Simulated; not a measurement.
All numbers below come from an electronic-structure code, DFT PBE, scalar-relativistic, plane waves, PAW. Settings: cutoff 420 eV, Γ-centred meshes spaced at most about 0.3 Å⁻¹ (2π included), Gaussian smearing. No spin polarisation.

All energies are static (0 K, no zero-point motion).

Two relaxed structures of InGa2N3:

A.

```cif
data_structure
_symmetry_space_group_name_H-M 'I-4m2'
_symmetry_Int_Tables_number 119
_cell_length_a 3.3214
_cell_length_b 3.3214
_cell_length_c 14.2406
_cell_angle_alpha 90.000
_cell_angle_beta 90.000
_cell_angle_gamma 90.000
_cell_volume 157.10
loop_
_atom_site_label
_atom_site_type_symbol
_atom_site_symmetry_multiplicity
_atom_site_Wyckoff_symbol
_atom_site_fract_x
_atom_site_fract_y
_atom_site_fract_z
_atom_site_occupancy
In1 In 2 a 0.00000 0.00000 0.00000 1
Ga1 Ga 4 e 0.50000 0.50000 0.17283 1
N1 N 2 d 0.50000 0.00000 0.25000 1
N2 N 4 f 0.00000 0.50000 0.40346 1
```

B.

```cif
data_structure
_symmetry_space_group_name_H-M 'Cmc2_1'
_symmetry_Int_Tables_number 36
_cell_length_a 10.0210
_cell_length_b 5.7804
_cell_length_c 5.3981
_cell_angle_alpha 90.000
_cell_angle_beta 90.000
_cell_angle_gamma 90.000
_cell_volume 312.68
loop_
_atom_site_label
_atom_site_type_symbol
_atom_site_symmetry_multiplicity
_atom_site_Wyckoff_symbol
_atom_site_fract_x
_atom_site_fract_y
_atom_site_fract_z
_atom_site_occupancy
In1 In 4 a 0.00000 0.67463 0.48979 1
Ga1 Ga 8 b 0.67041 0.66339 0.49259 1
N1 N 8 b 0.68006 0.65365 0.85902 1
N2 N 4 a 0.00000 0.69223 0.89498 1
```

Question: Which is lower in energy, and by how much?

Answer: B is lower, by 35 meV/atom. A has In and Ga ordered on zinc blende sites, space group I-4m2 (No. 119), 13.1 Å³/atom and a gap of 0.54 eV on its mesh; B has In and Ga ordered on wurtzite sites, space group Cmc2_1 (No. 36), 13.0 Å³/atom and a gap of 0.87 eV. In A, In has 4 N at 2.16 Å; Ga is surrounded by 4 N at 1.98–1.99 Å; N on a site of symmetry -4m2 has 4 Ga at 1.99 Å; 1 more site not described. In B, In is surrounded by 4 N at 2.18–2.19 Å; around Ga lie 4 N at 1.97–1.98 Å; N on a site of symmetry 1 is surrounded by 3 Ga at 1.97–1.98 Å and 1 In at 2.18 Å; 1 more site not described. Origin: A, invented; B, reached from a Materials Project cell. Shaken at random and relaxed again, B came back.

Kohn–Sham gaps at this level usually fall short of measured ones. Cells without such a test can be saddle points.
